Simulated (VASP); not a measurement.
The system is TiPbO3.

```xyz
5
Lattice="3.9690 0.0000 0.0000 0.0000 3.9690 0.0000 0.0000 0.0000 3.9690" Properties=species:S:1:pos:R:3 pbc="T T T"
Pb    0.0000    0.0000    0.0000
Ti    1.9845    1.9845    1.9845
O     0.0000    1.9845    1.9845
O     1.9845    1.9845    0.0000
O     1.9845    0.0000    1.9845
```

Measurements of this composition are mostly on another form, of space group No. 99.

Program: VASP 6.6.1. Alike in all runs: potentials or basis VASP PAW PBE potentials, release 64 (Pb_d, Ti_sv, O); cell as given; cutoff (eV) 520. Hardware: 1 thread of Intel(R) Xeon(R) Platinum 8488C (Sapphire Rapids), with other jobs on the host.

Q: Order these runs on this cell by their wall time, lowest first.
A. task band structure; level PBEsol; spin off; k mesh 7 × 7 × 7; smearing fermi-dirac 0.05 eV
B. task band structure; level PBE; spin SOC, no magnetisation; k mesh 5 × 5 × 5; smearing fermi-dirac 0.05 eV
C. task single point; level PBE; spin off; k mesh 7 × 7 × 7; smearing gaussian 0.011 eV

A: C (50 s), A (120 s), B (700 s).
